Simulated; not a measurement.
## B4Rh5 — electrostatic potentials at the B nuclei

Cell: a Materials Project structure (computed, not necessarily an observed phase).

```cif
data_B4Rh5
_symmetry_space_group_name_H-M 'P6_3/mmc'
_symmetry_Int_Tables_number 194
_cell_length_a 3.3232
_cell_length_b 3.3232
_cell_length_c 20.2989
_cell_angle_alpha 90.000
_cell_angle_beta 90.000
_cell_angle_gamma 120.000
loop_
_atom_site_label
_atom_site_type_symbol
_atom_site_symmetry_multiplicity
_atom_site_Wyckoff_symbol
_atom_site_fract_x
_atom_site_fract_y
_atom_site_fract_z
B1 B 4 f 0.6667 0.3333 0.0859
B3 B 4 f 0.6667 0.3333 0.3037
Rh9 Rh 4 e 0.0000 0.0000 0.8524
Rh12 Rh 4 f 0.6667 0.3333 0.9526
Rh14 Rh 2 c 0.6667 0.3333 0.7500
```

One atom of each set is listed.

The numbers come from a DFT calculation (PBE, plane waves and PAW, scalar-relativistic, 420 eV cutoff, Γ-centred 11×11×2 k-points, Fermi–Dirac smearing 0.05 eV).

The potential at a nucleus is that of all electrons and the other nuclei. A higher potential binds the core electrons more strongly, so differences between sites of one element are the initial-state part of core-level shifts.

Q: Rank the B sites by the potential at the nucleus, lowest first, and give each against the lowest.
A. B1: 6 Rh at 2.07–2.29 Å, 1 B at 2.24 Å
B. B3: 6 Rh at 2.16–2.21 Å, 2 B at 2.18–2.24 Å

A: A (0.00 V), B (0.39 V).

Time and hardware: the run behind this (18 atoms in its input) needed 47 s of wall time on one thread of Intel Xeon Platinum 8259CL (Skylake/Cascade Lake). Command: `dft run input.yaml --threads 1 --pin off --max-ram 2560MiB --backend cpu --events-out ev --progress --plain --runs-dir out`. The host was shared with other jobs. The program was a development build.
